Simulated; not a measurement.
Crystal: TaC.

```
CELL_PARAMETERS angstrom
0.00000 2.22300 2.22300
2.22300 0.00000 2.22300
2.22300 2.22300 0.00000
ATOMIC_POSITIONS crystal
Ta 0.00000 0.00000 0.00000
C 0.50000 0.50000 0.50000
```

```yaml
Program: an electronic-structure code
Task: single point
Functional: PBE
Potentials_or_basis: built-in PAW
Cutoff: "420 eV (not typed: the program's choice for these potentials)"
k_mesh: 10 × 10 × 10
Occupations: fermi-dirac, width 0.05 eV
Spin: no spin polarisation
```

On this cell: pressure 6.6 GPa; largest force zero by symmetry; band gap on the k mesh none (metal or under the smearing width).

The same run follows on a disturbed copy (atoms moved at random, drawn with an rms of 0.05 Å):

```
CELL_PARAMETERS angstrom
0.00000 2.22300 2.22300
2.22300 0.00000 2.22300
2.22300 2.22300 0.00000
ATOMIC_POSITIONS crystal
Ta 0.01038 0.98886 0.98331
C 0.49476 0.49546 0.50655
```

**Question.** What does the disturbed cell give?

**Answer.** The energy (extrapolated to zero smearing) moves by +16.9 meV/atom; pressure 7.4 GPa; largest force 0.954 eV/Å; band gap on the k mesh none (metal or under the smearing width).

Forces in eV/Å, atoms in the order of the input:
```
Ta   0.891  0.220 -0.261
C   -0.891 -0.220  0.261
```

Stress tensor (GPa, compression positive):
```
8.92 0.00 0.01
0.00 6.61 0.00
0.01 0.00 6.67
```

Cost: of two timed runs behind this (PBE single point; inputs of 2 atoms), the shorter took 1 s of wall time and the longer 9.2 s, on one thread of Intel Xeon at 2.3 GHz. Launch command: `dft run input.yaml --threads 1 --pin off --max-ram 3584MiB --backend cpu --events-out ev --progress --plain --runs-dir out`. The hosts were shared, so the times are rough. The program was a development build.
